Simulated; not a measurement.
## CdPS₃: opening a crack plane

CdPS₃, C2/m, a = 6.198 Å, b = 10.740 Å, c = 6.813 Å, β = 107.4°. The structure is a Materials Project entry; whether it is the stable form wasn't checked. The program: PBE+D3(BJ), PAW, 420 eV, Γ-centred 5×4×3 mesh on 20 atoms, Gaussian smearing 0.05 eV; no spin polarisation. One cut on (0-10) per cell of 20 atoms is opened rigidly by x, between planes of Cd+S and P+S that stand 1.69 Å apart; y is the energy per area (40.297 Å², 1 eV/Å² = 16.02 J/m²).

```
x (Å) y (J/m²)
 0.00     0.000
 0.25     0.249
 0.50     0.741
 0.75     1.257
 1.00         ?
 1.50     2.311
 2.00     2.618
 3.00     2.840
 4.50     2.915
 6.00     2.936
```

Task: Fit the universal binding curve y = W[1 − (1 + x/l) e^(−x/l)] to the other rows, give the peak stress, and predict the missing value.

Result: Least squares gives W = 2.92 J/m² and l = 0.513 Å. The stress dy/dx peaks at x = l with W/(e l) = 20.9 GPa, for rigid faces. At x = 1.00: x/l = 1.949, y = 1.694 J/m². The run gave 1.709 J/m², so the fit is 0.015 J/m² too low, within twice the rms miss on the fitted rows (0.011 J/m²).

Cost: 11 runs of about 21 core-minutes in all, on Arm Neoverse V2 (shared hosts).